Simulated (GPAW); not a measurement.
# WS2 (Tungstenite) (P6_3/mmc) in GPAW: relaxation of cell and atoms with PBEsol+D4

Aim: the relaxation of cell and atoms of WS2 (Tungstenite) with PBEsol+D4.

Program: GPAW 26.7.0. These are calculated values, not measurements. Logs are shortened: lines on timing, memory, paths and dates and some standing lists are left out, and cuts for length are marked. The log counts tension as positive stress, the text compression.

### Step 1. Starting point

It takes space group P6_3/mmc (No. 194, hexagonal). Conventional cell: a = 3.180 Å, b = 3.180 Å, c = 12.500 Å, α = 90.00°, β = 90.00°, γ = 120.00°. W (site symmetry -6m2) is surrounded by 6 S at 2.41 Å. S (site symmetry 3m) has 3 W at 2.41 Å as nearest neighbours.

### Step 2. Relaxation of cell and atoms, PBEsol+D4

The input, run.py:

```python
from ase.calculators.mixing import SumCalculator
from ase.filters import FrechetCellFilter
from ase.io import read, write
from ase.optimize import FIRE
from dftd4.ase import DFTD4
from gpaw import GPAW, PW, setup_paths

setup_paths.insert(0, '.')

atoms = read('WS2.cif')

calc = GPAW(mode=PW(600),
            xc='PBEsol',
            kpts={'size': (6, 6, 2), 'gamma': True},
            occupations={'name': 'fermi-dirac', 'width': 0.05},
            nbands=46,
            convergence={'density': 1e-05, 'energy': 1e-05},
            maxiter=150,
            txt='gpaw.txt')
atoms.calc = SumCalculator([calc, DFTD4(method='pbesol')])
opt = FIRE(FrechetCellFilter(atoms), trajectory='relax.traj', logfile='-')
done = opt.run(fmax=0.02, steps=40)
calc.write('gs.gpw')
write('result.traj', atoms)
print('Converged:', done)
print('Cell:', atoms.cell.cellpar().round(4))
print('Volume:', round(atoms.get_volume(), 4))
print(atoms.get_scaled_positions().round(5))
```

The input, WS2.cif:

```cif
data_WS2
_cell_length_a 3.18000000
_cell_length_b 3.18000000
_cell_length_c 12.50000000
_cell_angle_alpha 90.00000000
_cell_angle_beta 90.00000000
_cell_angle_gamma 120.00000000
_space_group_name_H-M_alt 'P1'
_space_group_name_Hall 'P 1'
_space_group_IT_number 1
loop_
_space_group_symop_operation_xyz
'x,y,z'
loop_
_atom_site_label
_atom_site_type_symbol
_atom_site_symmetry_multiplicity
_atom_site_Wyckoff_symbol
_atom_site_fract_x
_atom_site_fract_y
_atom_site_fract_z
_atom_site_occupancy
W1 W 1 a 0.6666666667 0.3333333333 0.7500000000 1
W2 W 1 a 0.3333333333 0.6666666667 0.2500000000 1
S1 S 1 a 0.6666666667 0.3333333333 0.3750000000 1
S2 S 1 a 0.3333333333 0.6666666667 0.8750000000 1
S3 S 1 a 0.6666666667 0.3333333333 0.1250000000 1
S4 S 1 a 0.3333333333 0.6666666667 0.6250000000 1
```

Potentials or basis: PAW data sets generated in the run's folder for this functional, pw.

Command:

```bash
$ gpaw-setup -f PBEsol S W
$ OMP_NUM_THREADS=1 python run.py
```

gpaw.txt:

```text
__  _  _
 | _ |_)|_||  |
 |__||  | ||/\| - 26.7.0

Input parameters:
  mode=PW(ecut=600.0),
  convergence={'density': 1e-05, 'energy': 1e-05},
  kpts=MonkhorstPack(size=(6, 6, 2), gamma=True),
  maxiter=150,
  nbands=46,
  occupations=Occupations(name='fermi-dirac', width=0.05),
  xc=XC(name='PBEsol')

Diagonalizing LCAO Hamiltonian
Converting LCAO to pw mode

        S

           W
        S

           S
        W

           S

Atoms  # Å, Bohr magnetons
|   | symbol |         x |        y |         z |    initial magnetic moments |
|---|--------|-----------|----------|-----------|-----------------------------|
| 0 |      W |  1.590000 | 0.917987 |  9.375000 | ( 0.0000,  0.0000,  0.0000) |
| 1 |      W | -0.000000 | 1.835974 |  3.125000 | ( 0.0000,  0.0000,  0.0000) |
| 2 |      S |  1.590000 | 0.917987 |  4.687500 | ( 0.0000,  0.0000,  0.0000) |
| 3 |      S | -0.000000 | 1.835974 | 10.937500 | ( 0.0000,  0.0000,  0.0000) |
| 4 |      S |  1.590000 | 0.917987 |  1.562500 | ( 0.0000,  0.0000,  0.0000) |
| 5 |      S | -0.000000 | 1.835974 |  7.812500 | ( 0.0000,  0.0000,  0.0000) |

Unit cell  # Å
| periodic |         x |        y |         z |   lengths |     angles |
|----------|-----------|----------|-----------|-----------|------------|
|      yes |  3.180000 | 0.000000 |  0.000000 |  3.180000 |  90.000000 |
|      yes | -1.590000 | 2.753961 |  0.000000 |  3.180000 |  90.000000 |
|      yes |  0.000000 | 0.000000 | 12.500000 | 12.500000 | 120.000000 |

Number of symmetries: 12
Symmetry operations  # r_c * U_cc + t_c -> r_c
|    | kind |            matrix            |
|----|------|------------------------------|
|  0 |  σ   |  1, 1, 0,  0,-1, 0,  0, 0, 1 |
|  1 |  S6  |  1, 1, 0, -1, 0, 0,  0, 0,-1 |
|  2 |  E   |  1, 0, 0,  0, 1, 0,  0, 0, 1 |
|  3 |  C2  |  1, 0, 0, -1,-1, 0,  0, 0,-1 |
|  4 |  C2  |  0, 1, 0,  1, 0, 0,  0, 0,-1 |
|  5 |  C3  |  0, 1, 0, -1,-1, 0,  0, 0, 1 |
|  6 |  S6  |  0,-1, 0,  1, 1, 0,  0, 0,-1 |
|  7 |  σ   |  0,-1, 0, -1, 0, 0,  0, 0, 1 |
|  8 |  σ   | -1, 0, 0,  1, 1, 0,  0, 0, 1 |
|  9 |  i   | -1, 0, 0,  0,-1, 0,  0, 0,-1 |
| 10 |  C3  | -1,-1, 0,  1, 0, 0,  0, 0, 1 |
| 11 |  C2  | -1,-1, 0,  0, 1, 0,  0, 0,-1 |

BZ-sampling:
  Number of BZ points: 72
  Number of IBZ points: 14

  Monkhorst-Pack size: [6, 6, 2]
  Monkhorst-Pack shift: [0.08333333333333333, 0.08333333333333333, 0.25]

K-points  # in reciprocal-cell coordinates
|     |                                coordinates |     weight |
|-----|--------------------------------------------|------------|
|   0 | (  0.00000000,   0.00000000,   0.00000000) | 0.01388889 |
|   1 | (  0.00000000,   0.00000000,   0.50000000) | 0.01388889 |
|   2 | (  0.16666667,   0.00000000,   0.00000000) | 0.08333333 |
|   3 | (  0.16666667,   0.00000000,   0.50000000) | 0.08333333 |
|   4 | (  0.33333333,  -0.16666667,   0.00000000) | 0.08333333 |
|   5 | (  0.33333333,  -0.16666667,   0.50000000) | 0.08333333 |
|   6 | (  0.33333333,   0.00000000,   0.00000000) | 0.08333333 |
|   7 | (  0.33333333,   0.00000000,   0.50000000) | 0.08333333 |
|   8 | (  0.33333333,   0.33333333,   0.00000000) | 0.02777778 |
|   9 | (  0.33333333,   0.33333333,   0.50000000) | 0.02777778 |
| ... |                                            |            |
[... 182 lines left out ...]
Forces  # eV/Ang
|        x |        y |        z |
|----------|----------|----------|
|  0.00000 | -0.00000 |  0.00001 |  # W    0
| -0.00000 |  0.00000 | -0.00001 |  # W    1
|  0.00000 | -0.00000 | -0.14280 |  # S    2
|  0.00000 |  0.00000 | -0.14265 |  # S    3
|  0.00000 |  0.00000 |  0.14265 |  # S    4
|  0.00000 |  0.00000 |  0.14280 |  # S    5

Diagonalizing LCAO Hamiltonian
Converting LCAO to pw mode

        S

           W
        S

           S
        W

           S
[... 216 lines left out ...]
Gap: 1.004 eV
Transition (v -> c):
  (s=0, k=0, n=25, [0.00, 0.00, 0.00]) -> (s=0, k=10, n=26, [0.33, -0.17, 0.00])
Direct/indirect transitions are different
Direct gap: 1.727 eV
Transition at: (s=0, k=16, n=25, [0.33, 0.33, 0.00])

Stress tensor  # eV/Ang^3
|        x |         y |         z |
|----------|-----------|-----------|
| 0.019263 |  0.000000 |  0.000000 |
| 0.000000 |  0.019263 | -0.000000 |
| 0.000000 | -0.000000 |  0.002945 |

Forces  # eV/Ang
|        x |        y |        z |
|----------|----------|----------|
|  0.00000 | -0.00000 | -0.00001 |  # W    0
| -0.00000 |  0.00000 |  0.00001 |  # W    1
| -0.00000 |  0.00000 | -0.07435 |  # S    2
| -0.00000 |  0.00000 | -0.07423 |  # S    3
|  0.00000 | -0.00000 |  0.07423 |  # S    4
|  0.00000 | -0.00000 |  0.07435 |  # S    5
[... 225 lines left out ...]
Gap: 1.003 eV
Transition (v -> c):
  (s=0, k=0, n=25, [0.00, 0.00, 0.00]) -> (s=0, k=10, n=26, [0.33, -0.17, 0.00])
Direct/indirect transitions are different
Direct gap: 1.740 eV
Transition at: (s=0, k=16, n=25, [0.33, 0.33, 0.00])

Stress tensor  # eV/Ang^3
|         x |        y |         z |
|-----------|----------|-----------|
|  0.013207 | 0.000000 | -0.000000 |
|  0.000000 | 0.013207 |  0.000000 |
| -0.000000 | 0.000000 | -0.003905 |

Forces  # eV/Ang
|        x |        y |        z |
|----------|----------|----------|
|  0.00000 | -0.00000 |  0.00000 |  # W    0
| -0.00000 |  0.00000 | -0.00000 |  # W    1
|  0.00000 | -0.00000 |  0.04370 |  # S    2
|  0.00000 | -0.00000 |  0.04376 |  # S    3
| -0.00000 |  0.00000 | -0.04376 |  # S    4
| -0.00000 |  0.00000 | -0.04370 |  # S    5
[... 226 lines left out ...]
Gap: 1.002 eV
Transition (v -> c):
  (s=0, k=0, n=25, [0.00, 0.00, 0.00]) -> (s=0, k=10, n=26, [0.33, -0.17, 0.00])
Direct/indirect transitions are different
Direct gap: 1.762 eV
Transition at: (s=0, k=16, n=25, [0.33, 0.33, 0.00])

Stress tensor  # eV/Ang^3
|         x |        y |         z |
|-----------|----------|-----------|
|  0.005353 | 0.000000 | -0.000000 |
|  0.000000 | 0.005353 |  0.000000 |
| -0.000000 | 0.000000 | -0.011487 |

Forces  # eV/Ang
|        x |        y |        z |
|----------|----------|----------|
|  0.00000 | -0.00000 |  0.00014 |  # W    0
| -0.00000 |  0.00000 | -0.00014 |  # W    1
|  0.00000 | -0.00000 |  0.17133 |  # S    2
| -0.00000 |  0.00000 |  0.17116 |  # S    3
|  0.00000 | -0.00000 | -0.17116 |  # S    4
| -0.00000 |  0.00000 | -0.17133 |  # S    5
[... 3637 lines left out ...]
poisson solver:
  ecut: 4800.0  # eV

xc functional:
  name: PBEsol with 2 nearest neighbor stencil

convergence criteria:
- Maximum integral of absolute [dens]ity change: 1e-05 electrons / valence electron
- Maximum [total energy] change in last 3 cyles: 1e-05
[... cut ...]
-------
  Free energy:     -47.699982
  Extrapolated:    -47.699976

dipole moment: (0.000004, 0.000006, 0.000028)  # |e|*Ang

Fermi level: 9.588
Eigenvalues  # (at kpt = [0.000, 0.000, 0.000])
| band index |      eig [eV] | occ [0-2] |
|------------|---------------|-----------|
|          0 |       -65.165 |     2.000 |
|        ... |               |           |
|         18 |         5.673 |     2.000 |
|         19 |         6.934 |     2.000 |
|         20 |         6.934 |     2.000 |
|         21 |         6.998 |     2.000 |
|         22 |         6.998 |     2.000 |
|         23 |         7.763 |     2.000 |
[... 1518 lines left out ...]
Forces  # eV/Ang
|        x |        y |        z |
|----------|----------|----------|
|  0.00000 | -0.00000 |  0.00001 |  # W    0
| -0.00000 |  0.00000 | -0.00001 |  # W    1
|  0.00000 | -0.00000 | -0.01393 |  # S    2
| -0.00000 |  0.00000 | -0.01398 |  # S    3
|  0.00000 | -0.00000 |  0.01398 |  # S    4
| -0.00000 |  0.00000 |  0.01393 |  # S    5

# Writing to gs.gpw (mode='')
```

stdout:

```text
Step          Energy          fmax
FIRE:    0      -49.197911        0.646204
FIRE:    1      -49.207424        0.586260
FIRE:    2      -49.221830        0.475850
FIRE:    3      -49.235841        0.334445
FIRE:    4      -49.247689        0.268867
FIRE:    5      -49.258553        0.267227
[... 23 lines left out ...]
FIRE:   29      -49.293909        0.031151
FIRE:   30      -49.293961        0.009629
Converged: True
Cell: [  3.125    3.125   11.9979  90.      90.     120.    ]
Volume: 101.4691
[[0.66667 0.33333 0.75   ]
 [0.33333 0.66667 0.25   ]
 [0.66667 0.33333 0.38102]
 [0.33333 0.66667 0.88102]
 [0.66667 0.33333 0.11898]
 [0.33333 0.66667 0.61898]]
```

Run time: 19 min. Hardware: 1 thread of AMD EPYC 9R14 (Zen 4), shared host; peak memory 0.56 GiB.

Results:

```
Free energy                            : -49.2940 eV
Relaxed volume                         : 16.91 Å³/atom
Relaxed cell                           : a = 3.125 Å, b = 3.125 Å, c = 11.998 Å, α = 90.00°, β = 90.00°, γ = 120.00°
Space group after relaxing (to 0.05 Å) : P6_3/mmc (No. 194)
Energy gained by relaxing              : 16.0 meV/atom
Ionic steps                            : 31
Pressure after relaxing                : 0.0 GPa
Band gap on the k mesh                 : 0.78 eV, indirect (least direct gap 1.90 eV)
Dispersion energy per atom             : -0.269 eV
```

The path:
```tsv
step	energy change (eV)	largest force (eV/Å)	pressure (GPa)	volume (Å³)
1	0.0000	0.1282	-4.86	109.47
2	-0.0095	0.0597	-4.31	109.17
3	-0.0239	0.0586	-3.32	108.60
4	-0.0379	0.1864	-2.10	107.83
5	-0.0498	0.2701	-0.99	106.97
6	-0.0606	0.2687	-0.28	106.11
7	-0.0698	0.1781	-0.06	105.31
8	-0.0739	0.0271	-0.23	104.60
9	-0.0715	0.1154	-0.39	103.85
10	-0.0719	0.1047	-0.34	103.84
11	-0.0728	0.0838	-0.24	103.83
12	-0.0739	0.0549	-0.11	103.82
13	-0.0750	0.0207	0.04	103.80
14	-0.0761	0.0153	0.19	103.78
15	-0.0771	0.0482	0.31	103.78
16	-0.0781	0.0736	0.38	103.78
17	-0.0793	0.0896	0.37	103.80
18	-0.0807	0.0919	0.26	103.83
19	-0.0823	0.0775	0.04	103.87
20	-0.0840	0.0475	-0.28	103.92
21	-0.0855	0.0110	-0.64	103.94
22	-0.0867	0.0130	-0.89	103.90
23	-0.0883	0.0104	-0.94	103.75
24	-0.0901	0.0215	-0.76	103.48
25	-0.0920	0.0637	-0.42	103.09
26	-0.0938	0.0738	-0.18	102.61
27	-0.0955	0.0270	-0.18	102.10
28	-0.0958	0.0468	-0.26	101.52
29	-0.0959	0.0376	-0.20	101.51
30	-0.0960	0.0206	-0.10	101.49
31	-0.0961	0.0006	0.02	101.47
```

Final structure:
```
W S
1.0
     3.12499    0.00000    0.00000
    -1.56250    2.70632    0.00000
     0.00000    0.00000   11.99790
W S
2 4
Direct
  0.66667 0.33333 0.75000
  0.33333 0.66667 0.25000
  0.66667 0.33333 0.38102
  0.33333 0.66667 0.88102
  0.66667 0.33333 0.11898
  0.33333 0.66667 0.61898
```

Levels at points of the mesh, in eV from the valence-band top:
```tsv
k point	band 22	band 23	band 24	band 25	band 26	band 27	band 28	band 29	band 30	band 31
(0.00, 0.00, 0.00)	-2.21	-2.21	-1.47	-1.37	0.00	2.28	2.28	2.30	2.30	2.31
(0.00, 0.00, 0.50)	-2.25	-2.25	-2.25	-0.32	-0.32	2.27	2.27	2.27	2.27	2.47
(0.50, 0.00, 0.00)	-2.86	-2.04	-1.88	-1.74	-1.64	2.34	2.40	2.50	2.94	2.99
(0.50, 0.00, 0.50)	-3.04	-1.89	-1.89	-1.74	-1.74	2.36	2.36	2.76	2.76	3.33
(0.50, 0.50, 0.00)	-2.86	-2.04	-1.88	-1.74	-1.64	2.34	2.40	2.50	2.94	2.99
(0.50, 0.50, 0.50)	-3.04	-1.89	-1.89	-1.74	-1.74	2.36	2.36	2.76	2.76	3.33
```

Caveat: the k mesh is coarse; the real-space grid changes only in steps as the cell moves; spin-orbit coupling is left out, which moves the levels of the heavy elements. A hybrid or GW would open this gap; PBEsol tends to underestimate it.
